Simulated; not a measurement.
YAlGeO5: field gradients at two levels of theory

Cell: a computed structure from the Materials Project (it need not be an observed phase), atoms as given.

Space group Pbam (No. 55); a = 7.3267, b = 8.4199, c = 5.6745 Å.

| site | Wyckoff | site symmetry | x | y | z |
| --- | --- | --- | --- | --- | --- |
| Y | 4g | ..m | 0.3573 | 0.3261 | 0.0000 |
| Al | 4f | ..2 | 0.5000 | 0.0000 | 0.2496 |
| Ge | 4h | ..m | 0.1202 | 0.1443 | 0.5000 |
| O13 | 4g | ..m | 0.3391 | 0.0532 | 0.0000 |
| O17 | 4h | ..m | 0.3466 | 0.0689 | 0.5000 |
| O21 | 8i | 1 | 0.1057 | 0.2874 | 0.2533 |
| O29 | 4e | ..2 | 0.0000 | 0.0000 | 0.2852 |

One atom of each set is listed.

First run. All values are calculated (DFT, PBE, plane waves and PAW, scalar-relativistic, 420 eV cutoff, Γ-centred 3×3×4 k-points, Fermi–Dirac smearing 0.02 eV), not measured.

| site | V_zz (10²¹ V/m²) | η |
| --- | --- | --- |
| Y | 6.32 | 0.79 |
| Al | 1.11 | 0.57 |
| Ge | 3.93 | 0.23 |
| O13 | -1.82 | 0.80 |
| O17 | 9.94 | 0.64 |
| O21 | 8.37 | 0.32 |
| O29 | -5.20 | 0.62 |

Second run. The same atoms and settings, except that the functional is r2SCAN and the cutoff is 500 eV.

Problem. Given the first result, estimate the second.

Solution. 

| site | V_zz | η | change of V_zz |
| --- | --- | --- | --- |
| Y | 6.48 | 0.79 | +0.16 |
| Al | 1.09 | 0.57 | -0.02 |
| Ge | 4.07 | 0.22 | +0.14 |
| O13 | -1.82 | 0.94 | 0.00 |
| O17 | 9.98 | 0.63 | +0.04 |
| O21 | 8.48 | 0.34 | +0.11 |
| O29 | -5.10 | 0.64 | +0.10 |

The largest change of V_zz is on Y, from 6.32 to 6.48. In per cent, |V_zz| changes by +3 on Y, -1 on Al, +4 on Ge, -2 to +1 on O (all sites that start above 0.5).

Without spin–orbit coupling (the program notes it for Y) the gradients can shift by some per cent, and by up to a factor of two, as the program warns.
For the second run: At this cell the r2SCAN pressure is -7 GPa, so with r2SCAN the cell would shrink if it were relaxed. The entry's cell may itself be off. The largest force is 0.4 eV/Å, so the atoms aren't at the calculated equilibrium and relaxing them would move these values. With these PAW files V_zz is typically within 2 to 3 % of all-electron values, but misses above 10 % occur on Al.

Timing: of two timed runs behind this (inputs of 32 atoms), the shorter took 73 s of wall time and the longer 2.6 min, on one thread of Arm Neoverse V2. Launch command: `dft run input.yaml --threads 1 --pin off --max-ram 2560MiB --backend cpu --events-out ev --progress --plain --runs-dir out`. The hosts were shared, so the times are rough. The program was a development build.
